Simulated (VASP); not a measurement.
Set up this calculation in VASP 6.6.1, as the native input.

```yaml
Task: single point
Functional: PBE
Potentials_or_basis: VASP PAW PBE potentials, release 64 (Cr_pv, Te)
Cutoff: 520 eV
k_mesh: 6 × 6 × 3
Occupations: gaussian, width 0.05 eV
Spin: collinear spin, typed start
Starting_moments: "[4.0, -4.0, 0.0, 0.0] μB"
Hubbard_terms: Cr d U = 4.0 eV, J = 0.9 eV
Dipole_correction: no
LDAUTYPE: 1
Hund's_J: 0.9
Further_INCAR_settings: ALGO = Normal; EDIFF = 1e-07; NBANDS = 30
```

The structure of CrTe lies in POSCAR:

```
CrTe
1.0
    3.9810005400      0.0000000000      0.0000000000
   -1.9905002700      3.4476476000      0.0000000000
    0.0000000000      0.0000000000      6.2109989000
Cr Te
2 2
Direct
    0.0000000000      0.0000000000      0.0000000000
    0.0000000000      0.0000000000      0.5000000000
    0.3333333333      0.6666666667      0.2500000000
    0.6666666667      0.3333333333      0.7500000000
```

One way to write it, as run:

INCAR

```
SYSTEM = CrTe
PREC = Accurate ; ENCUT = 520
EDIFF = 1E-7 ; ISMEAR = 0
SIGMA = 0.05 ; LREAL = .False.
LASPH = .True. ; NELM = 150
ALGO = Normal ; ISIF = 2
LWAVE = .False. ; LCHARG = .False.
ISPIN = 2 ; MAGMOM = 4 -4 0 0
LORBIT = 11 ; LMAXMIX = 4
LDAU = .True. ; LDAUTYPE = 1
LDAUL = 2 -1 ; LDAUU = 4 0
LDAUJ = 0.9 0 ; LDAUPRINT = 1
GGA = PE ; NBANDS = 30
```

KPOINTS

```
Automatic mesh
0
Gamma
  6 6 3
  0 0 0
```

Potentials or basis: VASP PAW PBE potentials, release 64 (Cr_pv, Te).

The run is started by

```sh
$ cat potpaw_PBE.64/Cr_pv/POTCAR potpaw_PBE.64/Te/POTCAR > POTCAR
$ mpirun -np 1 vasp_std > vasp.out
```

Results of the run:

```json
{
  "Pressure": "9.6 GPa",
  "Band gap on the k mesh": "none (metal or under the smearing width)",
  "Net moment": "0.00 μB per cell",
  "Site moments": "Cr +3.76, -3.76; Te +0.00 μB",
  "Valence electrons inside the program's atomic spheres": "Cr 10.64; Te 3.50"
}
```

Caveat: the U is typed as a test and isn't derived for this compound.

Run time: 45 s on 1 thread of Intel(R) Xeon(R) 6975P-C (Granite Rapids), on a shared host, peak memory 0.25 GiB.
